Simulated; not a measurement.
Molecular dynamics on a 1×1×1 supercell (4 atoms) of TlBiS2 (R-3m), relaxed with r2SCAN+rVV10. Forces come from PBEsol: a Nosé-Hoover thermostat at fixed volume, 100 K, steps of 1 fs. Spin polarisation is off, nuclei are classical, and the run is far too short for thermal averages.

```yaml
crystal:
  lattice:
    - [2.0487064256, 1.1828212063, 7.3486628721]
    - [-2.0487064256, 1.1828212063, 7.3486628721]
    - [0.0, -2.3656424126, 7.3486628721]
  atoms:
    - { symbol: Tl, position: [0.5, 0.5, 0.5] }
    - { symbol: Bi, position: [0.0, 0.0, 0.0] }
    - { symbol: S, position: [0.2622363533, 0.2622363533, 0.2622363533] }
    - { symbol: S, position: [0.7377636467, 0.7377636467, 0.7377636467] }
kpoints:
  mp_grid: { grid: [4, 4, 4] }
hamiltonian:
  xc: pbesol
scf:
  occupations: { method: fermi_dirac, width: 0.02 }
md:
  ensemble: nvt_nose_hoover
  temperature: 100
  timestep: 1.0
  n_steps: 40
  initial_velocities: maxwell_boltzmann
  seed: 5830
```

Command: `dft run input.yaml --threads 4 --pin off --max-ram 3686MiB --backend cpu --events-out ev --progress --plain --runs-dir out`.

Problem. It ran on 4 threads of Arm Neoverse N1 (shared host), load about 0.7 per core. About how long did it take, and how much host memory at the peak?

Solution. About 66 s, with a peak of 0.51 GiB.

```tsv
step	t (fs)	T (K)	free energy F from step 0 (meV/atom)	kinetic energy (meV/atom)	largest force (eV/Å)
0	0	100	0.0	9.7	0.04
1	1	100	0.0	9.7	0.05
2	2	99	0.1	9.6	0.06
3	3	99	0.1	9.6	0.07
4	4	98	0.2	9.5	0.08
5	5	98	0.2	9.5	0.09
6	6	97	0.3	9.4	0.10
7	7	96	0.3	9.4	0.11
8	8	96	0.4	9.3	0.12
9	9	95	0.5	9.2	0.13
10	10	94	0.6	9.1	0.14
11	11	93	0.7	9.0	0.15
12	12	92	0.7	8.9	0.16
13	13	91	0.8	8.9	0.17
14	14	90	0.9	8.8	0.18
15	15	89	1.0	8.7	0.18
16	16	88	1.1	8.6	0.19
17	17	87	1.2	8.5	0.20
18	18	87	1.3	8.4	0.21
19	19	86	1.4	8.3	0.21
20	20	85	1.5	8.2	0.22
21	21	84	1.6	8.1	0.23
22	22	83	1.7	8.0	0.23
23	23	82	1.8	7.9	0.24
24	24	81	1.9	7.9	0.24
25	25	80	1.9	7.8	0.25
26	26	80	2.0	7.7	0.25
27	27	79	2.1	7.6	0.25
28	28	78	2.2	7.6	0.26
29	29	78	2.2	7.5	0.26
30	30	77	2.3	7.5	0.26
31	31	77	2.3	7.4	0.26
32	32	76	2.4	7.4	0.27
33	33	76	2.4	7.3	0.27
34	34	75	2.4	7.3	0.27
35	35	75	2.5	7.3	0.27
36	36	75	2.5	7.3	0.27
37	37	75	2.5	7.3	0.27
38	38	75	2.5	7.3	0.26
39	39	75	2.5	7.3	0.26
40	40	75	2.5	7.3	0.26
```

The temperature starts at 100 K, is lowest at step 38 (75 K, 38 fs) and ends at 75 K. The thermostat hasn't had time to restore it. 

Positions (Å) and forces (eV/Å) at step 40:
```
Tl   0.010   0.036  10.999    -0.013  -0.039  -0.058
Bi  -0.004  -0.035   0.004     0.001   0.076   0.207
S   -0.004   0.008   5.861    -0.074  -0.073  -0.239
S   -0.036  -0.007  16.313     0.086   0.036   0.090
```
